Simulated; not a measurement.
# CsCl: distorted cells

Level of theory: DFT PBE, scalar-relativistic, plane waves, PAW.

Settings: cutoff 420 eV, Γ-centred mesh 6×6×6 on the computed 2-atom cell, Gaussian smearing of 0.02 eV; no spin polarisation.

Reference cell:

```
Cs Cl
1.0
     0.00000    3.51000    3.51000
     3.51000    0.00000    3.51000
     3.51000    3.51000    0.00000
Cs Cl
1 1
Direct
  0.00000 0.00000 0.00000
  0.50000 0.50000 0.50000
```

Each variant moves atoms of this cell by the vectors given, if any (Å), and then applies a symmetric strain (tensor components, Cartesian axes). The reference cell isn't relaxed at this level. Energies are per atom at zero smearing, counted from the lowest variant. Pressure is positive in compression.

1. no strain; moves: Cl2 (0.090, 0.000, 0.000)
2. no strain; moves: Cl2 (0.000, 0.000, 0.150)
3. strain (xx yy zz yz xz xy, %) -1.50 -1.50 -1.50 0.00 0.00 0.00
4. strain (xx yy zz yz xz xy, %) 4.27 4.27 4.27 0.00 0.00 0.00
5. strain (xx yy zz yz xz xy, %) 0.51 0.51 0.51 0.00 0.00 0.00
6. strain (xx yy zz yz xz xy, %) 1.64 2.38 1.76 -0.10 0.50 -0.34; moves: Cs1 (0.036, -0.092, -0.011); Cl2 (-0.036, 0.092, 0.011)
7. strain (xx yy zz yz xz xy, %) -1.43 -1.43 -1.43 0.00 0.00 0.00

```json
{"variant": "1", "ΔE (meV/atom)": "2.7", "P (GPa)": "0.35", "largest force (eV/Å)": "0.08", "gap on mesh (eV)": "4.90", "space group": "I4mm"}
{"variant": "2", "ΔE (meV/atom)": "?", "P (GPa)": "?", "largest force (eV/Å)": "?", "gap on mesh (eV)": "?", "space group": "?"}
{"variant": "3", "ΔE (meV/atom)": "?", "P (GPa)": "?", "largest force (eV/Å)": "?", "gap on mesh (eV)": "?", "space group": "?"}
{"variant": "4", "ΔE (meV/atom)": "15.5", "P (GPa)": "-0.96", "largest force (eV/Å)": "0.00", "gap on mesh (eV)": "4.55", "space group": "Fm-3m"}
{"variant": "5", "ΔE (meV/atom)": "0.0", "P (GPa)": "0.11", "largest force (eV/Å)": "0.00", "gap on mesh (eV)": "4.86", "space group": "Fm-3m"}
{"variant": "6", "ΔE (meV/atom)": "8.3", "P (GPa)": "-0.24", "largest force (eV/Å)": "0.13", "gap on mesh (eV)": "4.75", "space group": "P1"}
{"variant": "7", "ΔE (meV/atom)": "8.1", "P (GPa)": "0.98", "largest force (eV/Å)": "0.00", "gap on mesh (eV)": "5.02", "space group": "Fm-3m"}
```

Problem. Give the withheld rows.

Solution.
| variant | ΔE (meV/atom) | P (GPa) | largest force (eV/Å) | gap on mesh (eV) | space group |
| --- | --- | --- | --- | --- | --- |
| 2 | 6.0 | 0.40 | 0.14 | 4.90 | I4mm |
| 3 | 8.6 | 1.02 | 0.00 | 5.02 | Fm-3m |

Spin-orbit coupling is left out, which matters for the bands of heavy elements.

This rock-salt form isn't the usual stable structure of the compound.

Cost: 7 timed runs behind this (PBE single point; inputs of 2 atoms) took 0.73 to 6.6 s of wall time each (median 0.87 s), on one thread (processor not recorded). Launch command: `dft run input.yaml --threads 1 --pin off --max-ram 1331MiB --backend cpu --events-out ev --progress --plain --runs-dir out`. The program was a development build.
